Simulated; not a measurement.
How much do the gradients of SnO depend on the method?

Cell: an entry of the Crystallography Open Database (COD), ions relaxed with PBE at fixed cell.

```yaml
crystal:
  lattice:
    - [2.50000, -2.86000, 0.00000]
    - [2.50000, 2.86000, 0.00000]
    - [0.00000, 0.00000, 11.12000]
  atoms:
    - { symbol: Sn, position: [0.00006, 0.99994, 0.98582] }
    - { symbol: Sn, position: [0.99994, 0.00006, 0.48582] }
    - { symbol: Sn, position: [0.49968, 0.50032, 0.27117] }
    - { symbol: Sn, position: [0.50032, 0.49968, 0.77117] }
    - { symbol: O, position: [0.99981, 0.50000, 0.37851] }
    - { symbol: O, position: [0.00019, 0.50000, 0.87851] }
    - { symbol: O, position: [0.50000, 0.00019, 0.37851] }
    - { symbol: O, position: [0.50000, 0.99981, 0.87851] }
```

Atom numbers follow the list; atoms alike are taken as one site, whose name carries the number of the first.

First run. Level of theory: DFT, PBE, plane waves and PAW, scalar-relativistic, 420 eV cutoff, Γ-centred 12×12×5 k-points, Fermi–Dirac smearing 0.05 eV.

| site | atom | V_zz (10²¹ V/m²) | η |
| --- | --- | --- | --- |
| Sn | 1 | -18.44 | 0.31 |
| O | 5 | -5.04 | 0.42 |

Second run. The same atoms and settings, except that the functional is LDA, the mesh is 8×8×3 and the Fermi–Dirac smearing is 0.02 eV.

Q: What does the second run give?

A: 

```
site  atom    V_zz     η  change of V_zz
  Sn     1  -17.76  0.32           +0.68
   O     5   -4.99  0.42           +0.05
```

The largest change of V_zz is on Sn, from -18.44 to -17.76. In per cent, |V_zz| changes by -4 on Sn, -1 on O (all sites that start above 0.5).

Without spin–orbit coupling (the program notes it for Sn) the gradients can shift by some per cent, and by up to a factor of two, as the program warns. The database positions were far from equilibrium, so the relaxed structure may not be the compound's real one.
For the first run: At this cell the PBE pressure is 2.1 GPa (principal stresses up to 13 GPa in size), so it isn't the equilibrium cell of PBE. The entry's cell may itself be off.
For the second run: At this cell the LDA pressure is -4 GPa (principal stresses up to 13 GPa in size), so it isn't the equilibrium cell of LDA. The largest force is 0.7 eV/Å, so the atoms aren't at the calculated equilibrium and relaxing them would move these values.

Time and hardware: of two timed runs behind this (inputs of 8 atoms), the shorter took 21 s of wall time and the longer 4.4 min, on one thread of Intel Xeon 6975P-C (Granite Rapids). Launch command: `dft run input.yaml --threads 1 --pin off --max-ram 3072MiB --backend cpu --events-out ev --progress --plain --runs-dir out`. The hosts were shared, so the times are rough. The program was a development build.
